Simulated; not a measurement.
# How much do the gradients of LuPO4 depend on the method?

Cell: a structure deposited in the COD (listed for 1173 K), its atoms then relaxed with PBE in this cell.

Space group I4_1/amd:1 (No. 141); a = 6.8249, c = 5.9932 Å.

```
site  Wyckoff  site symmetry       x       y       z
  Lu       4a           -4m2  0.0000  0.5000  0.2500
   P       4b           -4m2  0.0000  0.0000  0.5000
   O      16h            .m.  0.0000  0.1769  0.3372
```

One atom of each set is listed; the run and its k-mesh use a cell of 12 atoms with edges of 5.68, 5.68, 5.68 Å.

First run. Level of theory: DFT, PBE, plane waves and PAW, scalar-relativistic, 420 eV cutoff, Γ-centred 5×5×5 k-points, Fermi–Dirac smearing 0.02 eV.

| site | V_zz (10²¹ V/m²) | η |
| --- | --- | --- |
| Lu | -3.82 | 0.00 |
| P | -0.64 | 0.00 |
| O | 9.35 | 0.21 |

Second run. The same atoms and settings, except that the gradients are read without the response of the frozen cores to their surroundings (frozen_core: stored), which the first run includes.

Q: What does the second run give?

A: 

```
site   V_zz     η  change of V_zz
  Lu  -3.78  0.00           +0.04
   P  -0.82  0.00           -0.18
   O   9.63  0.21           +0.28
```

The largest change of V_zz is on O, from 9.35 to 9.63. In per cent, |V_zz| changes by -1 on Lu, +29 on P, +3 on O (all sites that start above 0.5).

Without spin–orbit coupling the gradients at and beside Lu can be off by some per cent, at some sites by more.

Cost: of two timed runs behind this (inputs of 12 atoms), the shorter needed 18 s of wall time and the longer 51 s, on one thread of Arm Neoverse V1. Launch command: `dft run input.yaml --threads 1 --pin off --max-ram 2560MiB --backend cpu --events-out ev --progress --plain --runs-dir out`. The hosts were shared, and the program was a development build.
